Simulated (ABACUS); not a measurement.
## InAs: equation of state with PBE

Crystal: InAs.

```
CELL_PARAMETERS angstrom
4.31140 0.00000 0.00000
-2.15570 3.73378 0.00000
0.00000 0.00000 7.08879
ATOMIC_POSITIONS crystal
In 0.33333 0.66667 0.00059
In 0.66667 0.33333 0.50059
As 0.33333 0.66667 0.37491
As 0.66667 0.33333 0.87491
```

Measurements of this composition are mostly on another form, of space group No. 216.

* Program: ABACUS 3.10.1
* Task: equation of state
* Functional: PBE
* Potentials or basis: PseudoDojo NC SR 0.4.1 PBE standard
* Cutoff: 1143 eV
* Density cutoff: 4572 eV
* Basis: plane waves
* k mesh: 7 × 7 × 4
* Occupations: fermi-dirac, width 0.05 eV
* Spin: no spin polarisation
* Radial cutoff of the potentials (pseudo_rcut): 10 bohr
* SCF threshold on the density: 1e-08
* Max SCF steps: 100
* Eigensolver: dav
* Mixing: broyden
* Mixing share: 0.7
* Symmetry key: 1
* Bands: 34

- Equilibrium volume: 29.64 Å³/atom
- Bulk modulus at fixed shape and positions: 49 GPa
- Pressure derivative of the bulk modulus: 4.7

Energy against volume, from the lowest point:
```csv
volume (Å³/atom),energy (meV/atom)
26.817,49.04
27.387,29.98
27.958,16.05
28.529,6.72
29.099,1.51
29.670,0.00
30.240,1.79
```

All runs of the series together: 2.3 min on 4 threads of AMD EPYC 9R45 96-Core Processor (Zen 5) (shared host).

Caveat: the cell was scaled at fixed shape and fractional positions, which overstates the stiffness of a crystal with free parameters, most of all of layers and chains.
